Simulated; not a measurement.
The system is EuAg4Sb2.

```
Eu Sb Ag
1.0
     2.36195    1.36367    8.22967
    -2.36195    1.36367    8.22967
     0.00000   -2.72734    8.22967
Eu Sb Ag
1 2 4
Direct
  0.00000 0.00000 0.00000
  0.74366 0.74366 0.74366
  0.25634 0.25634 0.25634
  0.56589 0.56589 0.56589
  0.43411 0.43411 0.43411
  0.85804 0.85804 0.85804
  0.14196 0.14196 0.14196
```

- Program: an electronic-structure code
- Task: single point
- Functional: PBEsol
- Potentials or basis: built-in PAW
- Cutoff: 420 eV (not typed: the program's choice for these potentials)
- k mesh: 7 × 7 × 7
- Occupations: fermi-dirac, width 0.05 eV
- Spin: collinear spin, ferromagnetic start
- Starting moments: [7.0, 0.0, 0.0, 0.0, 0.0, 0.0, 0.0] μB

On this cell: pressure -3.0 GPa; largest force 0.189 eV/Å; net moment 6.92 μB per cell; site moments Eu +6.80; Sb -0.02; Ag -0.00 μB; band gap on the k mesh none (metal or under the smearing width).

The same run follows on a disturbed copy (atoms moved at random, drawn with an rms of 0.05 Å):

```xyz
7
Lattice="2.3620 1.3637 8.2297 -2.3620 1.3637 8.2297 0.0000 -2.7273 8.2297" Properties=species:S:1:pos:R:3 pbc="T T T"
Eu   -0.0213    0.0262    0.0027
Sb   -0.0226   -0.0005   18.3695
Sb   -0.0166    0.0096    6.3055
Ag    0.0212    0.0297   13.9251
Ag    0.0380    0.0047   10.6819
Ag   -0.0286    0.0185   21.1718
Ag    0.0017   -0.0108    3.4968
```

Q: What does the disturbed cell give?

A: The energy (extrapolated to zero smearing) moves by +3.3 meV/atom; pressure -2.7 GPa; largest force 0.377 eV/Å; net moment 6.93 μB per cell; site moments Eu +6.80; Sb -0.02; Ag -0.00 μB; band gap on the k mesh none (metal or under the smearing width).

Forces on the atoms (eV/Å):
```
Eu   0.009 -0.055 -0.068
Sb   0.220  0.025 -0.305
Sb   0.118  0.100  0.274
Ag  -0.211 -0.081  0.000
Ag  -0.269 -0.021  0.065
Ag   0.103 -0.014  0.002
Ag   0.030  0.045  0.032
```

Stress tensor (GPa, compression positive):
```
-2.84 -0.10 -0.03
-0.10 -2.96  0.08
-0.03  0.08 -2.30
```

Caveats: spin-orbit coupling is left out, which moves the levels of the heavy elements; a cell with one magnetic atom can't hold antiferromagnetic order, which such compounds often take; without U or exact exchange the f levels are misplaced, which can close gaps and shift moments and volumes; the PAW data sets come from PBE, with cores solved anew for the run's functional, which leaves a small shift of forces and pressure.

Timing: of two timed runs behind this (PBEsol single point; inputs of 7 atoms), the shorter needed 41 s of wall time and the longer 5 min, on 4 threads of Arm Neoverse V2. Launch command: `dft run input.yaml --threads 4 --pin off --max-ram 11264MiB --backend cpu --events-out ev --progress --plain --runs-dir out`. The hosts were shared, and the program was a development build.
